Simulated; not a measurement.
**MgTi: what symmetry allows forces and stress to be**

```yaml
crystal:
  lattice:
    - [5.27949, -1.47774, -0.01506]
    - [5.27949, 1.47774, -0.01506]
    - [-2.17141, 0.00000, 4.88704]
  atoms:
    - { symbol: Mg, position: [0.39537, 0.39537, 0.04894] }
    - { symbol: Mg, position: [0.60463, 0.60463, 0.95106] }
    - { symbol: Ti, position: [0.13340, 0.13340, 0.47372] }
    - { symbol: Ti, position: [0.86660, 0.86660, 0.52628] }
```

The calculation used DFT PBEsol, scalar-relativistic, plane waves, PAW.

Cutoff 420 eV; k points 14×14×10 on the computed 4-atom cell (Γ-centred); Gaussian smearing, width 0.10 eV; no spin polarisation.

This distorted cell has space group C2/m, with 4 operations.

Q: Without a calculation: in which directions can each atom feel a force?

A: A force must be left unchanged by every operation that keeps its atom in place, so it lies in the space that those operations leave fixed. Atoms that the group maps onto each other feel forces of one size.
| atom | site symmetry | operations at the site | equivalent to atom | allowed force (Cartesian) |
| --- | --- | --- | --- | --- |
| Mg1 | m | 2 | 1 | in the plane normal to (0.00, 1.00, 0.00) |
| Mg2 | m | 2 | 1 | in the plane normal to (0.00, 1.00, 0.00) |
| Ti3 | m | 2 | 3 | in the plane normal to (0.00, 1.00, 0.00) |
| Ti4 | m | 2 | 3 | in the plane normal to (0.00, 1.00, 0.00) |

That leaves 4 independent force components of 12. A relaxation in this cell that keeps the symmetry moves the atoms in these directions alone.

Q: And the stress tensor?

A: It must be invariant under the point group, which leaves 4 independent components: yz, xy vanish.

Q: Do the computed values obey this?

A: Yes. Forces (eV/Å):
```
Mg1 -1.844  0.000 -0.069
Mg2  1.844  0.000  0.069
Ti3  0.314  0.000  0.001
Ti4 -0.314  0.000 -0.001
```

Stress (GPa, compression positive, xx yy zz yz xz xy): 1.40 -2.03 0.15 0.00 -1.86 0.00. The program imposes the same operations on density, forces and stress, so this confirms the analysis and is no independent test of the calculation.

Run time: the PBEsol single point behind this (4 atoms in its input) took 92 s (wall time) on one thread (processor not recorded). The command was `dft run input.yaml --threads 1 --pin off --max-ram 1331MiB --backend cpu --events-out ev --progress --plain --runs-dir out`. The program was a development build.
